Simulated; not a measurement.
TePd, relaxation

Run with:

```bash
dft run input.yaml --threads 2 --pin off --max-ram 3584MiB --backend cpu --events-out ev --progress --plain --runs-dir out
```

Input:

```yaml
crystal:
  lattice:
    - [4.139699, 0.0, 0.0]
    - [-2.069849, 3.585087, 0.0]
    - [0.0, 0.0, 5.680425]
  atoms:
    - { symbol: Te, position: [0.3333, 0.6667, 0.25] }
    - { symbol: Te, position: [0.6666, 0.3333, 0.75] }
    - { symbol: Pd, position: [0.0, 0.0, 0.0] }
    - { symbol: Pd, position: [0.0, 0.0, 0.5] }
  symmetry: { tolerance: 0.0003 }
kpoints:
  mp_grid: { grid: [7, 7, 4], shift: [0, 0, 0] }
magnetization:
  noncollinear: true
  spin_orbit: true
scf:
  occupations: { method: fermi_dirac, width: 0.0439 }
  lower_state_search: "off"
hamiltonian:
  pseudopotentials: { kind: paw_fr }
  xc: pbe
basis:
  ecutwfc: 420
  fft_grid_basis: typed
relax:
  max_steps: 60
  cell: { p_target: 0.0 }
output:
  forces: true
  stress: true
  eigenvalues: true
  bader: true
  populations: true
  elf: true
  write_potential: true
  volumetric_format: npy
  dos:
    e_range: [-12, 8]
    de: 0.05
    projected: { site_lists: { Pd: [Pd], Te: [Te] } }
    method: { smearing: { sigma: 0.1, scheme: gaussian } }
  write_density: true
checkpoint:
  read: saved_state
```

Origin of the cell: a database entry, scaled a little.

The saved state is a converged single point of the same cell.

Steps («new basis» is an SCF on plane waves selected anew at the same cell):

```
step  ΔF (meV/atom)  max force component (eV/Å)  P (GPa)  volume (Å³)  SCF iterations   step was
   1            0.0                       0.000     5.30        84.30               6   accepted
   2           16.2                       0.000    -5.76        95.05               8   rejected
   3          -15.8                       0.000    -0.70        89.13              10   accepted
   4          -16.3                       0.000    -0.02        88.49               4   accepted
   5          -16.5                       0.000    -0.03        88.49               8  new basis
```

Step 1, with forces in eV/Å:

```xyz
4
Lattice="4.140 0.000 0.000 -2.070 3.585 0.000 0.000 0.000 5.680" Properties=species:S:1:pos:R:3:forces:R:3 pbc="T T T" step=1
Te    0.000    2.390    1.420    0.000    0.000    0.000
Te    2.070    1.195    4.260    0.000    0.000    0.000
Pd    0.000    0.000    0.000    0.000    0.000    0.000
Pd    0.000    0.000    2.840    0.000    0.000    0.000
```

Step 3, with forces in eV/Å:

```xyz
4
Lattice="4.227 0.000 0.000 -2.113 3.661 0.000 0.000 0.000 5.760" Properties=species:S:1:pos:R:3:forces:R:3 pbc="T T T" step=3
Te    0.000    2.440    1.440    0.000    0.000    0.000
Te    2.113    1.220    4.320    0.000    0.000    0.000
Pd    0.000    0.000    0.000    0.000    0.000    0.000
Pd    0.000    0.000    2.880    0.000    0.000    0.000
```

Step 5, with forces in eV/Å:

```xyz
4
Lattice="4.216 0.000 0.000 -2.108 3.651 0.000 0.000 0.000 5.748" Properties=species:S:1:pos:R:3:forces:R:3 pbc="T T T" step=5
Te    0.000    2.434    1.437    0.000    0.000    0.000
Te    2.108    1.217    4.311    0.000    0.000    0.000
Pd    0.000    0.000    0.000    0.000    0.000    0.000
Pd    0.000    0.000    2.874    0.000    0.000    0.000
```

| Quantity | Value |
| --- | --- |
| Free energy lowered by | 16.5 meV/atom |
| Volume change | 4.96 % |
| Final pressure | -0.03 GPa |
| Relaxation steps listed | 5 |
| Gap on the mesh | none (metal) |

Caveats: the relaxation held the start's symmetry, so the end may be a saddle point.

The run took 120 s on 2 threads of Arm Neoverse V1, with other jobs on the host, peak memory 0.74 GiB, from a saved density.
